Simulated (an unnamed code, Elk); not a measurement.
# CdTe: Fourier components of the all-electron density

```
Cd Te
1.0
     4.63327    0.00000    0.00000
    -2.31663    4.01253    0.00000
     0.00000    0.00000    7.60243
Cd Te
2 2
Direct
  0.33333 0.66667 0.00036
  0.66667 0.33333 0.50036
  0.33333 0.66667 0.37464
  0.66667 0.33333 0.87464
```

Atoms are numbered in the order listed.

The conventional cell has a = 4.633 Å, b = 4.633 Å, c = 7.602 Å, α = 90.00°, β = 90.00°, γ = 120.00°. Around Cd (atom 1) lie 4 Te at 2.84 to 2.85 Å. Te (atom 3) has 4 Cd at 2.84 to 2.85 Å as nearest neighbours.

Structure from Materials Project entry mp-12779 (possibly hypothetical), not relaxed further.

No spin–orbit coupling, which matters for the heavy atoms here.

These are results of DFT, PBE, all-electron APW+lo, Dirac cores, scalar-relativistic bands in Elk 11.2.3 with local patches, not measurements.

Numerical set-up: a Γ-centred 7×7×4 k mesh, Fermi–Dirac smearing of 0.0272 eV, R·Kmax = 8 on the mean sphere radius, lmax = 10, no spin polarisation; the unnamed code's LAPW agrees with Elk's plain run of this crystal within 0.15 eV in the gap (where the two part, Elk's levels and gaps are left out).

|F| is in electrons for the cell listed above (4 atoms), for atoms at rest (no thermal factor, no anomalous dispersion); h k l refer to that cell's reciprocal vectors, one member of each set of equal d and |F|.

```csv
h k l,count,d (Å),sin θ/λ (1/Å),F modulus (e)
0 0 1,2,7.6024,0.066,0.00
1 -1 0,6,4.0125,0.125,90.10
0 0 2,2,3.8012,0.132,125.67
1 0 -1,12,3.5486,0.141,58.87
0 1 2,12,2.7595,0.181,?
0 0 3,2,2.5341,0.197,0.00
1 1 0,6,2.3166,0.216,157.06
1 1 -1,12,2.2160,0.226,0.00
1 0 3,12,2.1426,0.233,122.70
2 0 0,6,2.0063,0.249,74.48
1 1 -2,12,1.9782,0.253,104.54
0 2 -1,12,1.9399,0.258,49.47
0 0 4,2,1.9006,0.263,5.57
2 0 2,12,1.7743,0.282,49.95
0 1 -4,12,1.7177,0.291,?
2 -1 -3,12,1.7098,0.292,0.00
2 -2 3,12,1.5730,0.318,108.34
0 0 5,2,1.5205,0.329,0.00
3 -1 0,12,1.5166,0.330,66.39
1 2 -1,24,1.4873,0.336,?
```

Q: Fill in the row 0 1 -4.

A: |F| = 2.86 e.

Q: Fill in the row 0 1 2.

A: |F| = 58.32 e.

Q: Fill in the row 1 2 -1.

A: |F| = 44.07 e.

Q: What is F(000)?

A: The number of electrons in the cell, 200.

Wall-clock times with 4 atoms in the input: unnamed code, 3.1 min on one thread (processor not recorded). Time covers all that its run computed. Some hosts were shared with other jobs. The unnamed code was a development build.
